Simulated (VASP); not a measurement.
# How much does the functional matter? Band gap, sheets

VASP 6.6.1; each system has one starting cell and one k mesh. ENCUT: 520 eV.

Gap, path and mesh (eV):

| Functional | P | SnSe₂ | Bi₂Se₃ |
|---|---|---|---|
| mBJ (c = 1.0) | 1.09 | 1.07 | 1.03 |
| mBJ (c = 1.1) | 1.29 | 1.26 | 1.17 |
| mBJ (c = 1.2) | 1.53 | 1.48 | 1.33 |
| mBJ (c = 1.3) | 1.79 | 1.71 | 1.50 |

Direct gap, path and mesh (eV):

| Functional | P | SnSe₂ | Bi₂Se₃ |
|---|---|---|---|
| mBJ (c = 1.0) | 1.09 | 1.35 | 1.39 |
| mBJ (c = 1.1) | 1.29 | 1.54 | 1.49 |
| mBJ (c = 1.2) | 1.53 | 1.74 | 1.59 |
| mBJ (c = 1.3) | 1.79 | 1.96 | 1.71 |

Limits: Spin-orbit coupling is left out, which matters most with heavy elements.

## Input for SnSe₂ under mBJ (c = 1.1)

INCAR.step1:
```
SYSTEM = SnSe2
  ALGO = Normal
  EDIFF = 1E-5
  ENCUT = 520
  GGA = PE
  GGA_COMPAT = .FALSE.
  ISIF = 2
  ISMEAR = 0
  KPAR = 4
  LASPH = .TRUE.
  LCHARG = .FALSE.
  LREAL = .FALSE.
  LWAVE = .TRUE.
  NBANDS = 20
  NELM = 150
  PREC = Accurate
  SIGMA = 0.02
```

INCAR.step2, as INCAR.step1 but for:
```
- EDIFF = 1E-5
- GGA = PE
- ISIF = 2
- LWAVE = .TRUE.
- NELM = 150
+ CMBJ = 1.1
+ EDIFF = 1E-6
+ ISIF = 0
+ ISTART = 1
+ LMIXTAU = .TRUE.
+ LWAVE = .FALSE.
+ METAGGA = MBJ
+ NELM = 300
```

KPOINTS:
```
k-points
0
Gamma
  11 11 1
```

KPOINTS_OPT:
```
path GMKGALHA,LM,KH
10
line-mode
reciprocal
 0.0000000000  0.0000000000  0.0000000000  G
 0.5000000000  0.5000000000  0.0000000000  M

 0.5000000000  0.5000000000  0.0000000000  M
 0.3333333333  0.0000000000  0.0000000000  K

 0.3333333333  0.0000000000  0.0000000000  K
 0.0000000000  0.0000000000  0.0000000000  G

 0.0000000000  0.0000000000  0.0000000000  G
 0.0000000000  0.0000000000 -0.5000000000  A

[... 4 lines left out ...]
 0.3333333333  0.0000000000 -0.5000000000  H

 0.3333333333  0.0000000000 -0.5000000000  H
 0.0000000000  0.0000000000 -0.5000000000  A

 0.5000000000  0.5000000000 -0.5000000000  L
 0.5000000000  0.5000000000  0.0000000000  M

 0.3333333333  0.0000000000  0.0000000000  K
 0.3333333333  0.0000000000 -0.5000000000  H
```

POSCAR:
```
SnSe2
1.0
    3.8110000000      0.0000000000      0.0000000000
    5.7165000000      3.3004228138      0.0000000000
    0.0000000000      0.0000000000     19.0557280000
Sn Se
1 2
Direct
    0.0000000000      0.0000000000      0.5000000000
    0.0000000000      0.3333333333      0.5801787263
    0.0000000000      0.6666666667      0.4198212737
```

Commands (each step's output is kept before the next begins):
```
cat potpaw_PBE.64/Sn_d/POTCAR potpaw_PBE.64/Se/POTCAR > POTCAR
cp INCAR.step1 INCAR
mpirun -np 4 vasp_std > vasp.out
cp INCAR.step2 INCAR
mpirun -np 4 vasp_std > vasp.out
```

Time and hardware: 12 timed runs behind this (inputs of 3 to 5 atoms) needed 2.7 to 24 min of wall time each (median 7.4 min), on 4 MPI ranks of various AMD EPYC and Intel Xeon processors. The hosts were shared, so the times are rough.
